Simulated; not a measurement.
## Tuning gaps by epitaxial strain

Plane-wave DFT, r2SCAN, scalar-relativistic PAW potentials, cutoff 500 eV, no spin-orbit coupling; no spin polarisation. Equal strain along a and b of the conventional cell, c and the atoms relaxed; gaps sought over the whole zone.

| crystal | strain: gap (eV) |
| --- | --- |
| ZnS (P6_3mc) | -3.0 %: 2.746; -2.0 %: 2.778; -1.0 %: 2.787; +0.0 %: 2.777; +1.0 %: 2.753; +2.0 %: 2.657; +3.0 %: 2.555 |
| GaN (P6_3mc) | -6.0 %: 2.315; -4.0 %: 2.417; -2.0 %: 2.423; +0.0 %: 2.351; +2.0 %: 2.099; +4.0 %: 1.815; +6.0 %: 1.546 |
| SnO (P4/nmm) | -6.0 %: 0.730; -4.0 %: 0.141; -2.0 %: 0.145; +0.0 %: 0.363; +2.0 %: 0.650; +4.0 %: 0.926; +6.0 %: 1.166 |
| CsCdCl₃ (Pm-3m) | -6.0 %: 2.367; -4.0 %: 2.427; -2.0 %: 2.465; +0.0 %: 2.484; +2.0 %: 2.386; +4.0 %: 2.309; +6.0 %: 2.248 |
| TiO₂ (I4_1/amd) | -3.0 %: 2.882; -2.0 %: 2.756; -1.0 %: 2.637; +0.0 %: 2.529; +1.0 %: 2.432; +2.0 %: 2.350; +3.0 %: 2.279 |

What are the slopes on either side of zero strain, and why can they differ?

ZnS (P6_3mc) -10 and -24; GaN (P6_3mc) -36 and -126; SnO (P4/nmm) +109 and +144; CsCdCl₃ (Pm-3m) +10 and -49; TiO₂ (I4_1/amd) -108 and -97 meV per % (over the first step on the compressive side, then on the tensile side; a positive slope means the gap grows as the plane is stretched). The slope drops from the first side to the second in GaN (P6_3mc), CsCdCl₃ (Pm-3m). The gap is the smallest distance between any valence top and conduction valley, so its slope drops where another pair takes over. In CsCdCl₃ (Pm-3m) the shear part of the strain lowers the cubic symmetry and splits a degenerate band edge or a set of equal valleys, and whichever member moves into the gap sets it on each side of zero. In GaN (P6_3mc) the strain keeps the symmetry, so nothing splits at zero; most likely two bands or valleys cross within a step of it. A crossing can only lower the slope, so where it rises, as in SnO (P4/nmm), the cause is curvature. Relaxations kept the strained cell's symmetry, so distortions at large strain weren't sought, and coherent films seldom hold more than 2 to 3 %. Splitting by shear is how strain cuts scattering and transport mass in Si and Ge channels; masses under strain weren't computed. The slope of one pair of band edges is as a rule more reliable than the Kohn–Sham gap, while the strain at which pairs cross shifts with the functional.

Spin-orbit coupling, left out, matters for the members with heavy elements.

Cost: about 50 core-minutes for the runs cited, on Arm Neoverse V2, AMD EPYC 7R43 (Zen 3), Intel Xeon Platinum 8488C (Sapphire Rapids) and other processors (shared hosts).